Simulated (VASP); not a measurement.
YbAl3:

```xyz
4
Lattice="4.2921 0.0000 0.0000 0.0000 4.2921 0.0000 0.0000 0.0000 4.2921" Properties=species:S:1:pos:R:3 pbc="T T T"
Yb    0.0000    0.0000    0.0000
Al    0.0000    2.1460    2.1460
Al    2.1460    2.1460    0.0000
Al    2.1460    0.0000    2.1460
```

The cell comes from a database or a generator and needn't be the stable form of this composition.

```yaml
Program: VASP 6.6.1
Task: relaxation of cell and atoms
Functional: r2SCAN
Potentials_or_basis: VASP PAW PBE potentials, release 64 (Yb, Al)
Cutoff: 600 eV
k_mesh: 10 × 10 × 10
Occupations: gaussian, width 0.1 eV
Spin: no spin polarisation
```

At the start: pressure -4.6 GPa; volume 19.77 Å³/atom.

Q: How do energy, volume and symmetry change on relaxing?

A: Over 3 steps the energy falls by 20.1 meV/atom and the volume is 18.44 Å³/atom (-6.7 %); space group Pm-3m (No. 221, to 0.05 Å).

Step by step:
| step | energy change (eV) | largest force (eV/Å) | pressure (GPa) | volume (Å³) |
| --- | --- | --- | --- | --- |
| 1 | 0.0000 | 0.0000 | -4.57 | 79.07 |
| 2 | -0.0772 | 0.0000 | 1.07 | 72.78 |
| 3 | -0.0805 | 0.0000 | 0.00 | 73.77 |

Final structure:
```
Yb Al
1.0
     4.19391    0.00000    0.00000
     0.00000    4.19391    0.00000
     0.00000    0.00000    4.19391
Yb Al
1 3
Direct
  0.00000 0.00000 0.00000
  0.00000 0.50000 0.50000
  0.50000 0.50000 0.00000
  0.50000 0.00000 0.50000
```

Caveat: the PAW data sets were made with another functional, which shifts forces and pressure a little; without U or exact exchange the f levels are misplaced, which can shift volumes.

Cost: the r2SCAN cell relaxation behind this (4 atoms in its input) took 19 min of wall time on one MPI rank of Intel Xeon 6975P-C (Granite Rapids). Command: `mpirun -np 1 vasp_std > vasp.out`. The host was shared, so the time is rough.
